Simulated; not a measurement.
# Co2Ge: a frozen normal mode

Aim: for Co2Ge, freeze in mode 10 at growing amplitude.

Program: an electronic-structure code. Level of theory: DFT PBEsol, scalar-relativistic, plane waves, PAW. These are calculated values, not measurements.

2 further runs of the same task are left out: 2 set aside as unsound or not needed. Runs told in other sessions of the task aren't counted.

## 1. Starting point

Symmetry: P6_3/mmc, No. 194, hexagonal system. Conventional cell: a = 3.947 Å, b = 3.947 Å, c = 4.932 Å, α = 90.00°, β = 90.00°, γ = 120.00°. Around Co (site symmetry -6m2) lie 5 Ge at 2.28 to 2.47 Å and 6 Co at 2.59 Å. Around Co (site symmetry -3m) lie 8 Co at 2.47 to 2.59 Å and 6 Ge at 2.59 Å. Ge (site symmetry -6m2) is surrounded by 11 Co at 2.28 to 2.59 Å.

Coordinates:

```xyz
6
Lattice="3.9474 0.0000 0.0000 -1.9737 3.4186 0.0000 0.0000 0.0000 4.9315" Properties=species:S:1:pos:R:3 pbc="T T T"
Co    1.9737    1.1395    1.2329
Co    0.0000    0.0000    2.4658
Co    0.0000    0.0000    0.0000
Co    0.0000    2.2790    3.6986
Ge    0.0000    2.2790    1.2329
Ge    1.9737    1.1395    3.6986
```

It goes back to an entry of the Materials Project.

This cell was relaxed beforehand with the same method: volume 11.09 Å³/atom, gap on the mesh none (metal).

## 2. Zero of energy

Reference values: F = -28879.9288 eV; pressure 0.06 GPa; largest force 0.000 eV/Å; gap on the mesh none (metal). It was computed beforehand with the settings of the runs below.

## 3. Setting up a frozen normal mode

Mode 10 of the phonon run on this cell, counted from the lowest, is frozen in: each atom moves by x times its row below, so x is the largest displacement.

```
atom     ux     uy      uz
 Co1  0.000  0.000   1.000
 Co2  0.000  0.000  -0.635
 Co3  0.000  0.000  -0.635
 Co4  0.000  0.000   1.000
 Ge5  0.000  0.000  -0.296
 Ge6  0.000  0.000  -0.296
```

## 4. Point x = -0.200 Å

The input, input.yaml:

```yaml
crystal:
  lattice:
    - [3.9474182592, 0.0, 0.0]
    - [-1.9737091296, 3.4185644918, 0.0]
    - [0.0, 0.0, 4.9315108746]
  atoms:
    - { symbol: Co, position: [0.6666666667, 0.3333333333, 0.2094444775] }
    - { symbol: Co, position: [0.0, 0.0, 0.5257483404] }
    - { symbol: Co, position: [0.0, 0.0, 0.0257483404] }
    - { symbol: Co, position: [0.3333333333, 0.6666666667, 0.7094444775] }
    - { symbol: Ge, position: [0.3333333333, 0.6666666667, 0.2620147946] }
    - { symbol: Ge, position: [0.6666666667, 0.3333333333, 0.7620147946] }
basis:
  ecutwfc: 420
kpoints:
  mp_grid: { grid: [12, 12, 10] }
hamiltonian:
  xc: pbesol
scf:
  occupations: { method: gaussian, width: 0.15 }
output:
  forces: true
  stress: true
  eigenvalues: true
```

Launch:

```bash
$ dft run input.yaml --threads 2 --pin off --max-ram 5120MiB --backend cpu --events-out ev --progress --plain --runs-dir out
```

The log of the run (excerpt; [...] marks lines left out):

```text
Warning: RAYON_NUM_THREADS=2 ignored (pool sized by the plan → 2); use --threads N
[...]
Pseudopotentials: kind: paw
Pseudopotential: Co, paw, valence charge 17, recommended cutoff 420 eV (normal), Co.paw
Pseudopotential: Ge, paw, valence charge 14, recommended cutoff 420 eV (normal), Ge.paw
Functional definition: PBEsol
[...]
Crystal: 6 atoms, lattice volume = 66.548 Å³
Basis set: ecut = 420 eV, 1313 PW (Γ), exchange–correlation on 54×54×72 points (8 copies of the dense FFT grid, shifted against one another)
Bands: 58, of which v1, the nominal top of the filled ones, is band 48 counted from 1 (47 counted from 0)
Symmetry: 12 space group operations
Space group: P63mc (ITA 186), of the structure as read, at distance tolerance 4.1e-5 Å
k-points: 114 of 1440 (time reversal used)
[...]
SCF iter   1: F=—  HF=-28879.362385 eV  |F-HF|=—  |Δ(HF+E_count)|=         —  Δρ=2.16e-2  dr2=1.64e-1  ethr=1.77e-3  ⟨swp⟩=5.5  Hψ=21105  notcnv=0  defer=21
[...]
SCF iter   8: F=-28879.333922 eV  HF=-28879.333922 eV  |F-HF|=3.21e-8  |Δ(HF+E_count)|=   8.31e-8  Δρ=7.76e-6  dr2=4.03e-8  ethr=1.04e-10  ⟨swp⟩=8.2  Hψ=27481  notcnv=0
[...]
SCF converged after 8 iterations
Free energy (F): -28879.333922 eV
[...]
E sigma→0 (E₀):  -28879.292935 eV
Entropy (-TS):   -0.081973 eV (-13.662 meV/atom)
Fermi energy:    18.782784 eV
[...]
--- Forces (eV/Å), atoms counted from 1 ---
  atom   1  Co     0.00000000    -0.00000000     2.16540731
  atom   2  Co    -0.00000000    -0.00000000    -1.05897191
  atom   3  Co    -0.00000000     0.00000000    -1.05897191
  atom   4  Co     0.00000000     0.00000000     2.16540731
  atom   5  Ge    -0.00000000    -0.00000000    -1.10640750
  atom   6  Ge    -0.00000000     0.00000000    -1.10640750
[...]
--- Stress (GPa, compression-positive) ---
        2.561009      -0.000000       0.000000
       -0.000000       2.561009      -0.000000
        0.000000      -0.000000      11.815041
  P = ⅓ Tr σ = 5.6457 GPa (56.457 kbar)
--- Band table (eV; the first three rows and the last of 114) ---
[...]
```

Run time: 24 s. Hardware: 2 threads of Arm Neoverse V2, shared host; peak memory 0.57 GiB.

## 5. x = 0.150 Å

The input, input.yaml:

```yaml
crystal:
  lattice:
    - [3.9474182592, 0.0, 0.0]
    - [-1.9737091296, 3.4185644918, 0.0]
    - [0.0, 0.0, 4.9315108746]
  atoms:
    - { symbol: Co, position: [0.6666666667, 0.3333333333, 0.2804166418] }
    - { symbol: Co, position: [0.0, 0.0, 0.4806887447] }
    - { symbol: Co, position: [0.0, 0.0, -0.0193112553] }
    - { symbol: Co, position: [0.3333333333, 0.6666666667, 0.7804166418] }
    - { symbol: Ge, position: [0.3333333333, 0.6666666667, 0.2409889041] }
    - { symbol: Ge, position: [0.6666666667, 0.3333333333, 0.7409889041] }
basis:
  ecutwfc: 420
kpoints:
  mp_grid: { grid: [12, 12, 10] }
hamiltonian:
  xc: pbesol
scf:
  occupations: { method: gaussian, width: 0.15 }
output:
  forces: true
  stress: true
  eigenvalues: true
```

Launch:

```bash
$ dft run input.yaml --threads 2 --pin off --max-ram 5120MiB --backend cpu --events-out ev --progress --plain --runs-dir out
```

The log of the run (excerpt; [...] marks lines left out):

```text
[...]
SCF converged after 8 iterations
Free energy (F): -28879.605009 eV
[...]
E sigma→0 (E₀):  -28879.567835 eV
Entropy (-TS):   -0.074348 eV (-12.391 meV/atom)
Fermi energy:    18.776021 eV
[...]
--- Forces (eV/Å), atoms counted from 1 ---
  atom   1  Co    -0.00000000    -0.00000000    -1.52729136
  atom   2  Co     0.00000000     0.00000000     0.84816364
  atom   3  Co     0.00000000    -0.00000000     0.84816364
  atom   4  Co    -0.00000000     0.00000000    -1.52729136
  atom   5  Ge     0.00000000    -0.00000000     0.67910358
  atom   6  Ge     0.00000000     0.00000000     0.67910358
[...]
--- Stress (GPa, compression-positive) ---
        1.449784      -0.000000       0.000000
       -0.000000       1.449784      -0.000000
       -0.000000      -0.000000       6.540590
  P = ⅓ Tr σ = 3.1467 GPa (31.467 kbar)
--- Band table (eV; the first three rows and the last of 114) ---
[...]
```

It took 23 s on 2 threads of Arm Neoverse V2, shared host; peak memory 0.57 GiB.

## 6. Point x = -0.100 Å

The input, input.yaml:

```yaml
crystal:
  lattice:
    - [3.9474182592, 0.0, 0.0]
    - [-1.9737091296, 3.4185644918, 0.0]
    - [0.0, 0.0, 4.9315108746]
  atoms:
    - { symbol: Co, position: [0.6666666667, 0.3333333333, 0.2297222388] }
    - { symbol: Co, position: [0.0, 0.0, 0.5128741702] }
    - { symbol: Co, position: [0.0, 0.0, 0.0128741702] }
    - { symbol: Co, position: [0.3333333333, 0.6666666667, 0.7297222388] }
    - { symbol: Ge, position: [0.3333333333, 0.6666666667, 0.2560073973] }
    - { symbol: Ge, position: [0.6666666667, 0.3333333333, 0.7560073973] }
basis:
  ecutwfc: 420
kpoints:
  mp_grid: { grid: [12, 12, 10] }
hamiltonian:
  xc: pbesol
scf:
  occupations: { method: gaussian, width: 0.15 }
output:
  forces: true
  stress: true
  eigenvalues: true
```

Launch:

```bash
$ dft run input.yaml --threads 2 --pin off --max-ram 5120MiB --backend cpu --events-out ev --progress --plain --runs-dir out
```

The log of the run (excerpt; [...] marks lines left out):

```text
Warning: RAYON_NUM_THREADS=2 ignored (pool sized by the plan → 2); use --threads N
[...]
[... 4 set-up lines as earlier in the session ...]
[...]
Crystal: 6 atoms, lattice volume = 66.548 Å³
Basis set: ecut = 420 eV, 1313 PW (Γ), exchange–correlation on 54×54×72 points (8 copies of the dense FFT grid, shifted against one another)
Bands: 58, of which v1, the nominal top of the filled ones, is band 48 counted from 1 (47 counted from 0)
[... 2 set-up lines as earlier in the session ...]
k-points: 114 of 1440 (time reversal used)
[...]
SCF iter   1: F=—  HF=-28879.824143 eV  |F-HF|=—  |Δ(HF+E_count)|=         —  Δρ=2.43e-2  dr2=2.13e-1  ethr=1.77e-3  ⟨swp⟩=5.5  Hψ=20808  notcnv=0  defer=21
[...]
SCF iter   8: F=-28879.789437 eV  HF=-28879.789437 eV  |F-HF|=7.51e-8  |Δ(HF+E_count)|=   1.50e-7  Δρ=1.14e-5  dr2=8.30e-8  ethr=1.04e-10  ⟨swp⟩=7.1  Hψ=29367  notcnv=0
[...]
SCF converged after 8 iterations
Free energy (F): -28879.789437 eV
[...]
E sigma→0 (E₀):  -28879.754544 eV
Entropy (-TS):   -0.069786 eV (-11.631 meV/atom)
Fermi energy:    18.765305 eV
[...]
--- Forces (eV/Å), atoms counted from 1 ---
  atom   1  Co     0.00000000    -0.00000000     0.95659834
  atom   2  Co    -0.00000000    -0.00000000    -0.57475992
  atom   3  Co    -0.00000000     0.00000000    -0.57475992
  atom   4  Co     0.00000000     0.00000000     0.95659834
  atom   5  Ge    -0.00000000    -0.00000000    -0.38182728
  atom   6  Ge    -0.00000000     0.00000000    -0.38182728
[...]
--- Stress (GPa, compression-positive) ---
        0.661861      -0.000000       0.000000
       -0.000000       0.661861      -0.000000
        0.000000      -0.000000       2.903977
  P = ⅓ Tr σ = 1.4092 GPa (14.092 kbar)
--- Band table (eV; the first three rows and the last of 114) ---
[...]
```

Wall time 23 s (2 threads of Arm Neoverse V2, shared host); peak memory 0.57 GiB.

## 7. x = 0.050 Å

The input, input.yaml:

```yaml
crystal:
  lattice:
    - [3.9474182592, 0.0, 0.0]
    - [-1.9737091296, 3.4185644918, 0.0]
    - [0.0, 0.0, 4.9315108746]
  atoms:
    - { symbol: Co, position: [0.6666666667, 0.3333333333, 0.2601388806] }
    - { symbol: Co, position: [0.0, 0.0, 0.4935629149] }
    - { symbol: Co, position: [0.0, 0.0, -0.0064370851] }
    - { symbol: Co, position: [0.3333333333, 0.6666666667, 0.7601388806] }
    - { symbol: Ge, position: [0.3333333333, 0.6666666667, 0.2469963014] }
    - { symbol: Ge, position: [0.6666666667, 0.3333333333, 0.7469963014] }
basis:
  ecutwfc: 420
kpoints:
  mp_grid: { grid: [12, 12, 10] }
hamiltonian:
  xc: pbesol
scf:
  occupations: { method: gaussian, width: 0.15 }
output:
  forces: true
  stress: true
  eigenvalues: true
```

Launch:

```bash
$ dft run input.yaml --threads 2 --pin off --max-ram 5120MiB --backend cpu --events-out ev --progress --plain --runs-dir out
```

The log of the run (excerpt; [...] marks lines left out):

```text
[...]
SCF converged after 8 iterations
Free energy (F): -28879.894774 eV
[...]
E sigma→0 (E₀):  -28879.860536 eV
Entropy (-TS):   -0.068475 eV (-11.413 meV/atom)
Fermi energy:    18.754818 eV
[...]
--- Forces (eV/Å), atoms counted from 1 ---
  atom   1  Co    -0.00000000    -0.00000000    -0.45480118
  atom   2  Co     0.00000000     0.00000000     0.28524460
  atom   3  Co     0.00000000    -0.00000000     0.28524460
  atom   4  Co    -0.00000000     0.00000000    -0.45480118
  atom   5  Ge    -0.00000000    -0.00000000     0.16955216
  atom   6  Ge     0.00000000     0.00000000     0.16955216
[...]
--- Stress (GPa, compression-positive) ---
        0.212795      -0.000000       0.000000
       -0.000000       0.212795      -0.000000
        0.000000      -0.000000       0.760974
  P = ⅓ Tr σ = 0.3955 GPa (3.955 kbar)
--- Band table (eV; the first three rows and the last of 114) ---
[...]
```

Wall time 23 s (2 threads of Arm Neoverse V2, shared host); peak memory 0.57 GiB.

## 8. x = 0.175 Å

The input, input.yaml:

```yaml
crystal:
  lattice:
    - [3.9474182592, 0.0, 0.0]
    - [-1.9737091296, 3.4185644918, 0.0]
    - [0.0, 0.0, 4.9315108746]
  atoms:
    - { symbol: Co, position: [0.6666666667, 0.3333333333, 0.2854860821] }
    - { symbol: Co, position: [0.0, 0.0, 0.4774702021] }
    - { symbol: Co, position: [0.0, 0.0, -0.0225297979] }
    - { symbol: Co, position: [0.3333333333, 0.6666666667, 0.7854860821] }
    - { symbol: Ge, position: [0.3333333333, 0.6666666667, 0.2394870547] }
    - { symbol: Ge, position: [0.6666666667, 0.3333333333, 0.7394870547] }
basis:
  ecutwfc: 420
kpoints:
  mp_grid: { grid: [12, 12, 10] }
hamiltonian:
  xc: pbesol
scf:
  occupations: { method: gaussian, width: 0.15 }
output:
  forces: true
  stress: true
  eigenvalues: true
```

Launch:

```bash
$ dft run input.yaml --threads 2 --pin off --max-ram 5120MiB --backend cpu --events-out ev --progress --plain --runs-dir out
```

The log of the run (excerpt; [...] marks lines left out):

```text
[...]
SCF converged after 8 iterations
Free energy (F): -28879.480690 eV
[...]
E sigma→0 (E₀):  -28879.441682 eV
Entropy (-TS):   -0.078016 eV (-13.003 meV/atom)
Fermi energy:    18.779818 eV
[...]
--- Forces (eV/Å), atoms counted from 1 ---
  atom   1  Co    -0.00000000     0.00000000    -1.83755853
  atom   2  Co     0.00000000     0.00000000     0.96419819
  atom   3  Co     0.00000000    -0.00000000     0.96419819
  atom   4  Co    -0.00000000     0.00000000    -1.83755853
  atom   5  Ge     0.00000000    -0.00000000     0.87333058
  atom   6  Ge     0.00000000     0.00000000     0.87333058
[...]
--- Stress (GPa, compression-positive) ---
        1.969946      -0.000000       0.000000
       -0.000000       1.969946      -0.000000
        0.000000      -0.000000       8.959177
  P = ⅓ Tr σ = 4.2997 GPa (42.997 kbar)
--- Band table (eV; the first three rows and the last of 114) ---
[...]
```

Wall time 23 s (2 threads of Arm Neoverse V2, shared host); peak memory 0.57 GiB.

## 9. Point x = 0.125 Å

The input, input.yaml:

```yaml
crystal:
  lattice:
    - [3.9474182592, 0.0, 0.0]
    - [-1.9737091296, 3.4185644918, 0.0]
    - [0.0, 0.0, 4.9315108746]
  atoms:
    - { symbol: Co, position: [0.6666666667, 0.3333333333, 0.2753472015] }
    - { symbol: Co, position: [0.0, 0.0, 0.4839072872] }
    - { symbol: Co, position: [0.0, 0.0, -0.0160927128] }
    - { symbol: Co, position: [0.3333333333, 0.6666666667, 0.7753472015] }
    - { symbol: Ge, position: [0.3333333333, 0.6666666667, 0.2424907534] }
    - { symbol: Ge, position: [0.6666666667, 0.3333333333, 0.7424907534] }
basis:
  ecutwfc: 420
kpoints:
  mp_grid: { grid: [12, 12, 10] }
hamiltonian:
  xc: pbesol
scf:
  occupations: { method: gaussian, width: 0.15 }
output:
  forces: true
  stress: true
  eigenvalues: true
```

Launch:

```bash
$ dft run input.yaml --threads 2 --pin off --max-ram 5120MiB --backend cpu --events-out ev --progress --plain --runs-dir out
```

The log of the run (excerpt; [...] marks lines left out):

```text
[...]
SCF converged after 8 iterations
Free energy (F): -28879.707634 eV
[...]
E sigma→0 (E₀):  -28879.671856 eV
Entropy (-TS):   -0.071556 eV (-11.926 meV/atom)
Fermi energy:    18.771045 eV
[...]
--- Forces (eV/Å), atoms counted from 1 ---
  atom   1  Co    -0.00000000    -0.00000000    -1.23328922
  atom   2  Co     0.00000000     0.00000000     0.71609432
  atom   3  Co     0.00000000    -0.00000000     0.71609432
  atom   4  Co    -0.00000000     0.00000000    -1.23328922
  atom   5  Ge     0.00000000    -0.00000000     0.51718063
  atom   6  Ge     0.00000000     0.00000000     0.51718063
[...]
--- Stress (GPa, compression-positive) ---
        1.012375      -0.000000       0.000000
       -0.000000       1.012375      -0.000000
        0.000000      -0.000000       4.529102
  P = ⅓ Tr σ = 2.1846 GPa (21.846 kbar)
--- Band table (eV; the first three rows and the last of 114) ---
[...]
```

Wall time 23 s (2 threads of Arm Neoverse V2, shared host); peak memory 0.57 GiB.

## 10. Point x = 0.075 Å

The input, input.yaml:

```yaml
crystal:
  lattice:
    - [3.9474182592, 0.0, 0.0]
    - [-1.9737091296, 3.4185644918, 0.0]
    - [0.0, 0.0, 4.9315108746]
  atoms:
    - { symbol: Co, position: [0.6666666667, 0.3333333333, 0.2652083209] }
    - { symbol: Co, position: [0.0, 0.0, 0.4903443723] }
    - { symbol: Co, position: [0.0, 0.0, -0.0096556277] }
    - { symbol: Co, position: [0.3333333333, 0.6666666667, 0.7652083209] }
    - { symbol: Ge, position: [0.3333333333, 0.6666666667, 0.245494452] }
    - { symbol: Ge, position: [0.6666666667, 0.3333333333, 0.745494452] }
basis:
  ecutwfc: 420
kpoints:
  mp_grid: { grid: [12, 12, 10] }
hamiltonian:
  xc: pbesol
scf:
  occupations: { method: gaussian, width: 0.15 }
output:
  forces: true
  stress: true
  eigenvalues: true
```

Launch:

```bash
$ dft run input.yaml --threads 2 --pin off --max-ram 5120MiB --backend cpu --events-out ev --progress --plain --runs-dir out
```

The log of the run (excerpt; [...] marks lines left out):

```text
Warning: RAYON_NUM_THREADS=2 ignored (pool sized by the plan → 2); use --threads N
[...]
[... 4 set-up lines as earlier in the session ...]
[...]
Crystal: 6 atoms, lattice volume = 66.548 Å³
Basis set: ecut = 420 eV, 1313 PW (Γ), exchange–correlation on 54×54×72 points (8 copies of the dense FFT grid, shifted against one another)
Bands: 58, of which v1, the nominal top of the filled ones, is band 48 counted from 1 (47 counted from 0)
[... 2 set-up lines as earlier in the session ...]
k-points: 114 of 1440 (time reversal used)
[...]
SCF iter   1: F=—  HF=-28879.887215 eV  |F-HF|=—  |Δ(HF+E_count)|=         —  Δρ=2.47e-2  dr2=2.23e-1  ethr=1.77e-3  ⟨swp⟩=5.5  Hψ=20844  notcnv=0  defer=22
[...]
SCF iter   8: F=-28879.851455 eV  HF=-28879.851455 eV  |F-HF|=8.39e-8  |Δ(HF+E_count)|=   1.77e-7  Δρ=1.23e-5  dr2=9.15e-8  ethr=1.04e-10  ⟨swp⟩=7.2  Hψ=29565  notcnv=0
[...]
SCF converged after 8 iterations
Free energy (F): -28879.851455 eV
[...]
E sigma→0 (E₀):  -28879.817025 eV
Entropy (-TS):   -0.068859 eV (-11.476 meV/atom)
Fermi energy:    18.759607 eV
[...]
--- Forces (eV/Å), atoms counted from 1 ---
  atom   1  Co    -0.00000000    -0.00000000    -0.69764890
  atom   2  Co     0.00000000     0.00000000     0.42994050
  atom   3  Co     0.00000000    -0.00000000     0.42994050
  atom   4  Co    -0.00000000     0.00000000    -0.69764890
  atom   5  Ge     0.00000000    -0.00000000     0.26770082
  atom   6  Ge     0.00000000     0.00000000     0.26770082
[...]
--- Stress (GPa, compression-positive) ---
        0.396822      -0.000000       0.000000
       -0.000000       0.396822      -0.000000
       -0.000000      -0.000000       1.650995
  P = ⅓ Tr σ = 0.8149 GPa (8.149 kbar)
--- Band table (eV; the first three rows and the last of 114) ---
[...]
```

Wall time 23 s (2 threads of Arm Neoverse V2, shared host); peak memory 0.57 GiB.

## 11. At x = 0.025 Å

The input, input.yaml:

```yaml
crystal:
  lattice:
    - [3.9474182592, 0.0, 0.0]
    - [-1.9737091296, 3.4185644918, 0.0]
    - [0.0, 0.0, 4.9315108746]
  atoms:
    - { symbol: Co, position: [0.6666666667, 0.3333333333, 0.2550694403] }
    - { symbol: Co, position: [0.0, 0.0, 0.4967814574] }
    - { symbol: Co, position: [0.0, 0.0, -0.0032185426] }
    - { symbol: Co, position: [0.3333333333, 0.6666666667, 0.7550694403] }
    - { symbol: Ge, position: [0.3333333333, 0.6666666667, 0.2484981507] }
    - { symbol: Ge, position: [0.6666666667, 0.3333333333, 0.7484981507] }
basis:
  ecutwfc: 420
kpoints:
  mp_grid: { grid: [12, 12, 10] }
hamiltonian:
  xc: pbesol
scf:
  occupations: { method: gaussian, width: 0.15 }
output:
  forces: true
  stress: true
  eigenvalues: true
```

Launch:

```bash
$ dft run input.yaml --threads 2 --pin off --max-ram 5120MiB --backend cpu --events-out ev --progress --plain --runs-dir out
```

The log of the run (excerpt; [...] marks lines left out):

```text
Warning: RAYON_NUM_THREADS=2 ignored (pool sized by the plan → 2); use --threads N
[...]
[... 4 set-up lines as earlier in the session ...]
[...]
Crystal: 6 atoms, lattice volume = 66.548 Å³
Basis set: ecut = 420 eV, 1313 PW (Γ), exchange–correlation on 54×54×72 points (8 copies of the dense FFT grid, shifted against one another)
Bands: 58, of which v1, the nominal top of the filled ones, is band 48 counted from 1 (47 counted from 0)
[... 2 set-up lines as earlier in the session ...]
k-points: 114 of 1440 (time reversal used)
[...]
SCF iter   1: F=—  HF=-28879.957374 eV  |F-HF|=—  |Δ(HF+E_count)|=         —  Δρ=2.53e-2  dr2=2.35e-1  ethr=1.77e-3  ⟨swp⟩=5.5  Hψ=20831  notcnv=0  defer=21
[...]
SCF iter   8: F=-28879.920337 eV  HF=-28879.920337 eV  |F-HF|=8.91e-8  |Δ(HF+E_count)|=   2.18e-7  Δρ=1.33e-5  dr2=9.48e-8  ethr=1.04e-10  ⟨swp⟩=7.2  Hψ=28746  notcnv=0
[...]
SCF converged after 8 iterations
Free energy (F): -28879.920337 eV
[...]
E sigma→0 (E₀):  -28879.886156 eV
Entropy (-TS):   -0.068361 eV (-11.394 meV/atom)
Fermi energy:    18.751650 eV
[...]
--- Forces (eV/Å), atoms counted from 1 ---
  atom   1  Co    -0.00000000    -0.00000000    -0.22413479
  atom   2  Co     0.00000000     0.00000000     0.14203592
  atom   3  Co     0.00000000    -0.00000000     0.14203592
  atom   4  Co     0.00000000     0.00000000    -0.22413479
  atom   5  Ge    -0.00000000    -0.00000000     0.08209684
  atom   6  Ge    -0.00000000     0.00000000     0.08209684
[...]
--- Stress (GPa, compression-positive) ---
        0.104848      -0.000000       0.000000
       -0.000000       0.104848      -0.000000
        0.000000      -0.000000       0.228702
  P = ⅓ Tr σ = 0.1461 GPa (1.461 kbar)
--- Band table (eV; the first three rows and the last of 114) ---
[...]
```

Wall time 23 s (2 threads of Arm Neoverse V2, shared host); peak memory 0.57 GiB.

## 12. Results of the scan

All points in order; energies are free energies above the reference cell:

```csv
x (Å),ΔE (meV/cell),force along the mode (eV/Å),pressure (GPa)
-0.200,594.9,6.331,5.6
-0.100,139.3,2.869,1.4
0.000,0.0,0.000,0.1
0.025,8.4,-0.677,0.1
0.050,34.0,-1.372,0.4
0.075,77.3,-2.100,0.8
0.125,221.1,-3.682,2.2
0.150,323.8,-4.534,3.1
0.175,448.1,-5.417,4.3
```

Not run, since symmetry makes them alike: 0.200 repeats -0.200, -0.150 repeats 0.150, 0.100 repeats -0.100, -0.050 repeats 0.050. Energy, pressure and gap are the same there.

## 13. Results

| quantity | value |
| --- | --- |
| harmonic wavenumber of the mode | 203 cm⁻¹ |
| the same from the force at an amplitude of 0.025 Å | 203 cm⁻¹ |

**Reading.** The force at the smallest amplitude gives 203 cm⁻¹ against 203 cm⁻¹ from the phonon run, so the curve is close to a parabola there. The undisturbed cell stays the lowest of the sampled points. Spin polarisation is off in the runs that give these values; a magnetic solution could lie lower.
